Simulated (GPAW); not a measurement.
The system is InAs.

```
In As
1.0
     4.31140    0.00000    0.00000
    -2.15570    3.73378    0.00000
     0.00000    0.00000    7.08879
In As
2 2
Cartesian
  0.0000 2.4892 0.0042
  2.1557 1.2446 3.5486
  0.0000 2.4892 2.6577
  2.1557 1.2446 6.2021
```

Measurements of this composition are mostly on another form, of space group No. 216.

* Program: GPAW 26.7.0
* Task: relaxation of cell and atoms
* Functional: OLYP
* Potentials or basis: PAW data sets generated in the run's folder for this functional
* Cutoff: 600 eV
* Basis: pw
* k mesh: 5 × 5 × 3
* Occupations: fermi-dirac, width 0.05 eV
* Spin: no spin polarisation

At the start: pressure 2.9 GPa; volume 28.53 Å³/atom.

Problem. How do energy, volume and symmetry change on relaxing?

Solution. Over 17 steps the energy falls by 15.7 meV/atom and the volume is 30.31 Å³/atom (+6.2 %); space group P6_3mc (No. 186, to 0.05 Å).

Step by step:
```tsv
step	energy change (eV)	largest force (eV/Å)	pressure (GPa)	volume (Å³)
1	0.0000	0.0097	2.93	114.11
2	-0.0080	0.0073	2.72	114.56
3	-0.0219	0.0030	2.32	115.43
4	-0.0380	0.0024	1.76	116.67
5	-0.0522	0.0079	1.11	118.21
6	-0.0610	0.0116	0.43	119.95
7	-0.0625	0.0106	-0.24	121.79
8	-0.0625	0.0103	-0.23	121.78
9	-0.0625	0.0097	-0.23	121.76
10	-0.0625	0.0088	-0.22	121.73
11	-0.0626	0.0077	-0.20	121.69
12	-0.0626	0.0063	-0.19	121.64
13	-0.0627	0.0049	-0.17	121.58
14	-0.0627	0.0033	-0.14	121.52
15	-0.0628	0.0017	-0.12	121.44
16	-0.0628	0.0001	-0.08	121.35
17	-0.0628	0.0016	-0.04	121.24
```

Final structure:
```yaml
crystal:
  lattice:
    - [4.40241, 0.00000, 0.00000]
    - [-2.20121, 3.81260, 0.00000]
    - [0.00000, 0.00000, 7.22338]
  atoms:
    - { symbol: In, position: [0.33333, 0.66667, 0.00045] }
    - { symbol: In, position: [0.66667, 0.33333, 0.50045] }
    - { symbol: As, position: [0.33333, 0.66667, 0.37505] }
    - { symbol: As, position: [0.66667, 0.33333, 0.87505] }
```

Caveat: the real-space grid changes only in steps as the cell moves.

Cost: the OLYP cell relaxation behind this (4 atoms in its input) took 5.9 min of wall time on one thread of Arm Neoverse V1. The host was shared, so the time is rough.
